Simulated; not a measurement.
# TlBr (Fm-3m): band structure with HSE03+D4

Aim: the band structure of TlBr with HSE03+D4.

Program: an electronic-structure code. These are calculated values, not measurements. Logs are shortened: lines on timing, memory, paths and dates and some standing lists are left out, and cuts for length are marked.

## (1) The crystal as given

Symmetry: Fm-3m, No. 225, cubic system. Conventional cell: a = 6.684 Å, b = 6.684 Å, c = 6.684 Å, α = 90.00°, β = 90.00°, γ = 90.00°. Around Tl (site symmetry m-3m) lie 6 Br at 3.34 Å. Around Br (site symmetry m-3m) lie 6 Tl at 3.34 Å.

The cell comes from a database or a generator and needn't be the stable form of this composition.

## (2) Band structure, HSE03+D4, collinear spin, ferromagnetic start

input.yaml

```yaml
crystal:
  lattice:
    - [0.0, 3.3420417635, 3.3420417635]
    - [3.3420417635, 0.0, 3.3420417635]
    - [3.3420417635, 3.3420417635, 0.0]
  atoms:
    - { symbol: Tl, position: [0.0, 0.0, 0.0], spin: 4.0 }
    - { symbol: Br, position: [0.5, 0.5, 0.5] }
hamiltonian:
  xc: { exchange: pbe, correlation: pbe, exx: { coeff: 0.25, omega: 0.3 } }
  pseudopotentials: { kind: paw }
  dispersion: d4
magnetization:
  spin_polarized: true
  initial_magnetization: 4.0
  spin_locking: { lock_magnetization: hard }
kpoints:
  mp_grid: { grid: [4, 4, 4] }
  band_path:
    path:
      - [[0.0, 0.0, 0.0], [0.5, 0.0, 0.5], [0.5, 0.25, 0.75], [0.375, 0.375, 0.75], [0.0, 0.0, 0.0], [0.5, 0.5, 0.5], [0.625, 0.25, 0.625], [0.5, 0.25, 0.75], [0.5, 0.5, 0.5], [0.375, 0.375, 0.75]]
      - [[0.625, 0.25, 0.625], [0.5, 0.0, 0.5]]
    npoints: 4
scf:
  occupations: { method: gaussian, width: 0.05 }
  n_extra_bands: 6
output:
  forces: true
  stress: true
  eigenvalues: true
  fatbands: false
  write_density: true
  write_potential: true
  elf: true
  volumetric_format: npy
```

Potentials or basis: built-in PAW.

Run with:

```console
> dft run input.yaml --threads 2 --pin off --max-ram 5632MiB --backend cpu --events-out ev --progress --plain --runs-dir out
```

The program printed:

```text
Warning: the engine holds no damping parameters fitted to this dispersion correction and functional, so the run takes those fitted to hse06 (hamiltonian.dispersion, under Limitations)
Warning: output.stress: scf.convergence.dr2_threshold = 1e-7 eV (the SCF's general default) is looser than the 2e-10 eV advised for a printed stress (1e-10 eV for each atom of the cell: 2). What an SCF threshold leaves in a stress goes as its square root, and in the free energy as the threshold itself, and one threshold admits the most on a small cell: of the crystals measured, under no hybrid functional and no lock of the moments, on runs that ended without the residual-converged pass, on stresses that held no estimate of that error, the worst erred by over 100 MPa in a component at 1e-7 eV an atom and by under 5 at 1e-10. Set scf.convergence.dr2_threshold to 2e-10 eV or tighter. The threshold is an SCF's pass mark: one that does not reach it within its budget of iterations ends unconverged, or closes short of it on a stop that the run arms, and scf.convergence.dr2_threshold's page says what that costs each kind of run
Warning: output.stress: scf.exx.energy_threshold = 1e-6 eV is looser than the 2e-8 eV advised for a stress under a hybrid functional (1e-8 eV for each atom of the cell: 2). Every SCF of the exchange loop can meet its threshold on dr2 while the loop round them stops early: no threshold on dr2 bounds what that leaves in the stress. Set scf.exx.energy_threshold to 2e-8 eV or tighter. The threshold is the loop's pass mark: a loop that does not reach it within its budget of cycles ends unconverged, and scf.exx.energy_threshold's page has the law
Warning: RAYON_NUM_THREADS=2 ignored (pool sized by the plan → 2); use --threads N
scf.n_extra_bands = 6 over 12 filled bands (N_el = 20.0): the run solves 18 bands
Engine: dft, x86_64-unknown-linux-gnu
Pseudopotentials: kind: paw
Pseudopotential: Tl, paw, valence charge 13, recommended cutoff 420 eV (normal), Tl.paw
Pseudopotential: Br, paw, valence charge 7, recommended cutoff 420 eV (normal), Br.paw
Functional definition: unnamed
  parameter a_1 = 0.25
  parameter omega_1 = 0.3/angstrom
  exchange = pbe_x + (-a_1)*pbe_x_sr(omega_1) + a_1*exact_x_sr(omega_1)
  correlation = pbe_c
Crystal: 2 atoms, lattice volume = 74.656 Å³
Basis set: ecut = 420 eV, 1459 PW (Γ), exchange–correlation on 64×64×64 points (8 copies of the dense FFT grid, shifted against one another)
Bands: 18, of which v1, the nominal top of the filled ones, is band 10 counted from 1 (9 counted from 0)
Symmetry: 48 space group operations
Space group: Fm-3m (ITA 225), of the structure as read, at distance tolerance 4.2e-5 Å
Magnetic group: BNS 225.116 (UNI 1618), of the structure as read, at distance tolerance 4.2e-5 Å
k-points: 8 of 64
Non-local potential: Tl, projectors of the file, l = 0: 2, l = 1: 2, l = 2: 2, l = 3: 1
Non-local potential: Br, projectors of the file, l = 0: 2, l = 1: 2, l = 2: 2
PAW form: soft (Blöchl's): semilocal exchange-correlation on the pseudo side does not see the compensation charge
PAW frozen core: Tl, regenerated for the run's functional, and the local potential with it (the file was generated under x = pbe(κ = 0.804, μ = 0.2195149727645171), c = pbe(β = 0.06672455060314922))
PAW frozen core: Br, regenerated for the run's functional, and the local potential with it (the file was generated under x = pbe(κ = 0.804, μ = 0.2195149727645171), c = pbe(β = 0.06672455060314922))
PAW one-centre angular grid: Tl, 590 points (default); XC on 64 Gauss nodes
[... 52 lines left out ...]
NSCF: frozen V_eff on 42 k-points
this state was not tested for a lower state beside it, because the functional holds exact exchange (a hybrid, or Hartree-Fock), whose exchange loop this test does not read (fock_operator); the stability check (scf.self_checks: high) cannot read this state: a pseudopotential is PAW: the check reads norm-conserving sets alone
hybrid SCF converged: 2 outer / 9 inner (+13 warm-up), last move |dexx| = 5.88e-7 eV, tail = 8.50e-9 eV
Magnetization: 4.0000 μB (12.0000 up, 8.0000 down)
Absolute magnetization: 4.0271 μB (∫|ρ↑−ρ↓|, with the PAW one-centre terms)
Spin contamination: 0.0031 ħ² per cell (⟨S²⟩ above its minimum at these occupations)
Per-site moments (μB) at R_I (Å): [(1.0654260314379063, 1.37859222744375), (1.6198293029178368, 1.37859222744375)]
Free energy (F): -14224.086102 eV
Frozen-core exchange: fock
Harris-Foulkes:  -14224.086102 eV  (|F-HF|=3.40e-10)
Internal energy: -14224.077945 eV  (E = F + TS)
E sigma→0 (E₀):  -14224.082024 eV
Entropy (-TS):   -0.008156 eV (-4.078 meV/atom)
Fermi energy:    4.023091 (↑ 7.269475, ↓ 0.776707) eV
--- Per-component energies (eV) ---
  E_band       = -98.180865
  E_kinetic    = 468.496149
  E_local      = -1360.161717  (includes V_loc(G=0)·N_el)
  E_nonlocal   = 386.727577
  E_hartree    = 482.122402
  E_xc         = -390.643624
  E_vxc        = -191.767124  (∫ρ·V_xc dr)
  E_exx        = -36.705042  (= α·E_x^exact, valence–valence)
  E_paw        = -12483.217967  (= ΣΔE_a)
  E_vpaw       = -292.310565  (= ΣTr[D̂ρ^β])
  E_aug_tail   = 0.000038  (compensation charges beyond the density's cutoff)
  E_ewald      = -1290.255144
  E_disp       = -0.550959  (pairwise vdW)
  E_core_change = 0.110344  (= ΣΔE_core)
  E_smearing   = -0.008156  (= −TS)
  E_closure    = -0.000001  (closes the sum)
  Σ components = -14224.086102   (vs F -14224.086102, Δ=-1.82e-12)
--- Forces (eV/Å), atoms counted from 1 ---
  atom   1  Tl    -0.00000000     0.00000000    -0.00000000
  atom   2  Br     0.00000000    -0.00000000     0.00000000
  max |Σ_I F_I| component: 4.24e-30 eV/Å
--- Stress (GPa, compression-positive) ---
        3.070897      -0.000000      -0.000000
       -0.000000       3.070897      -0.000000
       -0.000000       0.000000       3.070897
  P = ⅓ Tr σ = 3.0709 GPa (30.709 kbar)
--- Band table (eV; the first three rows and the last of 16) ---
  k-point 0 ↑: bands = ["-15.2229", "-7.8828", "-7.8828", "-7.8514", "-7.8514", "-7.8514", "-2.0123", "-1.5280", "-1.5280", "-1.5280", "9.2164", "9.2164", "9.2164", "10.9075", "10.9075", "10.9075", "11.6651", "12.5777"]
  k-point 1 ↑: bands = ["-15.1746", "-7.9072", "-7.9072", "-7.8545", "-7.8357", "-7.8357", "-3.1751", "-1.4535", "-1.4535", "0.0483", "6.2947", "7.7942", "7.7942", "10.6348", "11.9178", "11.9178", "14.3974", "15.1570"]
  k-point 2 ↑: bands = ["-15.1253", "-7.9332", "-7.9332", "-7.8603", "-7.8180", "-7.8180", "-3.6766", "-1.3749", "-1.3749", "1.2051", "4.4900", "6.9446", "6.9446", "11.3792", "13.6324", "13.8534", "13.8534", "15.0930"]
  k-point 7 ↓: bands = ["-12.7497", "-7.5021", "-7.4503", "-7.4503", "-7.4325", "-7.4236", "-0.3592", "0.1917", "0.1917", "2.5863", "8.5647", "9.3105", "9.3105", "13.3902", "13.3902", "15.5713", "16.6849", "17.0204"]
```

rho_z.tsv:

```text
# z_ang	rho[e/angstrom^3]	rho_spin[e/angstrom^3]
# format = dft-planar-average/11
# lattice	0.000000000	3.342041764	3.342041764
# lattice	3.342041764	0.000000000	3.342041764
# lattice	3.342041764	3.342041764	0.000000000
# sites	2
# site	81	0.000000000	0.000000000	0.000000000
# site	35	3.342041764	3.342041764	3.342041764
0.000000	5.567918e-1	4.210750e-2
0.147699	5.358205e-1	4.247931e-2
0.295398	4.798904e-1	4.330261e-2
0.443096	4.049069e-1	4.411633e-2
0.590795	3.267952e-1	4.485642e-2
0.738494	2.573107e-1	4.575172e-2
[... 24 lines left out ...]
4.430963	4.798904e-1	4.330261e-2
4.578662	5.358205e-1	4.247931e-2
```

Run time: 3.5 min. Hardware: 2 threads of Intel Xeon Platinum 8488C (Sapphire Rapids), shared host; peak memory 0.84 GiB.

What came out:

```yaml
Free_energy: -14224.0861 eV
Pressure: 3.1 GPa
Net_moment: 4.00 μB per cell
Absolute_moment: 4.03 μB per cell
Site_moments: Tl +1.07; Br +1.62 μB
```

Caveat: the k mesh is coarse (spacing up to 0.41 Å⁻¹), so the values aren't converged, least of all with exact exchange; the total moment is fixed, so each spin has its own Fermi level; the PAW data sets come from PBE, with cores solved anew for the run's functional, which leaves a small shift of forces and pressure; the dispersion damping was fitted for another functional or another form of the correction; the thresholds are loose for stress. Spin-orbit coupling is left out, which matters for the levels of Tl.
